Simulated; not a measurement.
An input (plane waves, PAW) for HCl that has something wrong with it:

```yaml
crystal:
  lattice:
    - [0.0, 2.2655748861, 2.2655748861]
    - [2.2655748861, 0.0, 2.2655748861]
    - [2.2655748861, 2.2655748861, 0.0]
  atoms:
    - { symbol: H, position: [0.0, 0.0, 0.0] }
    - { symbol: Cl, position: [0.5, 0.5, 0.5] }
basis:
  ecutwfc: 420
  ecutrho_ratio: 1
kpoints:
  mp_grid: { grid: [10, 10, 10] }
hamiltonian:
  xc: pbe
scf:
  occupations: { method: gaussian, width: 0.05 }
  max_iter: 100
output:
  forces: true
  stress: true
```

Launched as:
```sh
dft run input.yaml --threads 4 --pin off --max-ram 7168MiB --backend cpu --events-out ev --progress --plain --runs-dir out
```

**Question.** What is wrong with it?

**Answer.** A density cutoff of only 1 times the waves' cutoff, where the density, a product of two waves, needs 4 times. Against the sound input: basis.ecutrho_ratio: 4 → 1 (the cap on iterations is only a precaution).

What the program printed:

```
Warning: basis.ecutrho_ratio = 1 (ecutrho = 420 eV) is below the records' recommended 1680 eV
```

SCF trace (energy estimate counted from the last row):
| iteration | ΔE (eV) | density residual (eV) |
| --- | --- | --- |
| 1 | 2.9e-03 | 1.34e-3 |
| 2 | 9.1e-04 | 1.74e-4 |
| 3 | 2.0e-04 | 1.04e-5 |
| 4 | 1.0e-06 | 9.56e-7 |
| 5 | 0.000 | 2.53e-8 |
| 6 | 0.000 | 1.26e-10 |

```
SCF 1 converged in 6 iterations: F = -1093.895131 eV  dr2 = 1.26e-10
SCF converged after 6 iterations
Free energy (F): -1093.895131 eV
E sigma→0 (E₀):  -1093.894578 eV
Entropy (-TS):   -0.001105 eV (-0.552 meV/atom)
Fermi energy:    3.985478 eV
--- Forces (eV/Å), atoms counted from 1 ---
  atom   1  H      0.00000000     0.00000000     0.00000000
  atom   2  Cl     0.00000000     0.00000000     0.00000000
--- Stress (GPa, compression-positive) ---
        0.757544       0.000000       0.000000
        0.000000       0.757544       0.000000
        0.000000       0.000000       0.757544
  P = ⅓ Tr σ = 0.7575 GPa (7.575 kbar)
settings of this run that can trade accuracy for cost: basis.ecutrho_ratio < 4. Do not mix this run's numbers with those of runs without the same settings; the input reference describes each key
```

The run converged all the same; its warnings (cutoff below recommended) point to the fault. Its energy lies -21 meV/atom from the sound one. It ran for 0.34 s on 4 threads of Arm Neoverse V1 (shared host), peak memory 0.25 GiB. The run before the change (PBE, 420 eV, 10×10×10 mesh) gave:

```tsv
run	P (GPa)	gap on the mesh (eV)	cell moment (μB)	largest force component (eV/Å)
sound	0.0	metal	–	0.000
spoiled	0.8	metal	–	0.000
```

The chain of runs began from a cell as deposited in COD, expanded in volume. The relaxed cell keeps the space group but stands far from the database's in volume, proportions or bond lengths, so the results may not describe the measured structure. The database's entry of this formula in the relaxed cell's space group, Fm-3m, has axes of 5.475 × 5.475 × 5.475 Å and 20.52 Å³/atom (1967), the relaxed one 4.531 × 4.531 × 4.531 Å and 11.63.
